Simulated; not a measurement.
Crystal: CuO (Tenorite).

```xyz
4
Lattice="2.3418 -1.7113 0.0000 2.3418 1.7113 0.0000 -0.8500 0.0000 5.0579" Properties=species:S:1:pos:R:3 pbc="T T T"
Cu    0.7459   -0.8557    2.5289
Cu    1.1709    0.8557    0.0000
O     1.7043    0.2793    3.7934
O     2.1293   -0.2793    1.2645
```

Base run:

- Program: an electronic-structure code
- Functional: PBEsol
- Potentials or basis: built-in PAW
- Cutoff: 420 eV (not typed: the program's choice for these potentials)
- k mesh: 10 × 10 × 5
- Occupations: fermi-dirac, width 0.05 eV
- Spin: no spin polarisation
- Hubbard terms: Cu d U = 1 eV

Its results: band gap on the k mesh none (metal or under the smearing width); pressure -2.3 GPa; largest force 0.337 eV/Å.

**Question.** After a change of settings the same cell gave: band gap on the k mesh none (metal or under the smearing width); pressure -0.8 GPa; largest force 0.262 eV/Å. Which change was it?
A. hubbard terms from Cu d U = 1 eV to none; hubbard projectors from ortho-atomic (the default) to none
B. hubbard terms from Cu d U = 1 eV to Cu d U = 4 eV
C. hubbard terms from Cu d U = 1 eV to Cu d U = 6 eV

**Answer.** B.

Caveats: the run has no spin polarisation; U without spin polarisation on a metal has little footing; the PAW data sets come from PBE, with cores solved anew for the run's functional, which leaves a small shift of forces and pressure.

Wall times with 4 atoms in the input: PBEsol band structure, 4.7 s; PBEsol+U band structure (7 runs), 5.9 to 6.8 s each. They ran on 2 threads of Intel Xeon 6975P-C (Granite Rapids). Launch command: `dft run input.yaml --threads 2 --pin off --max-ram 5632MiB --backend cpu --events-out ev --progress --plain --runs-dir out`. Each time covers all that its run computed. The hosts were shared with other jobs. The program was a development build.
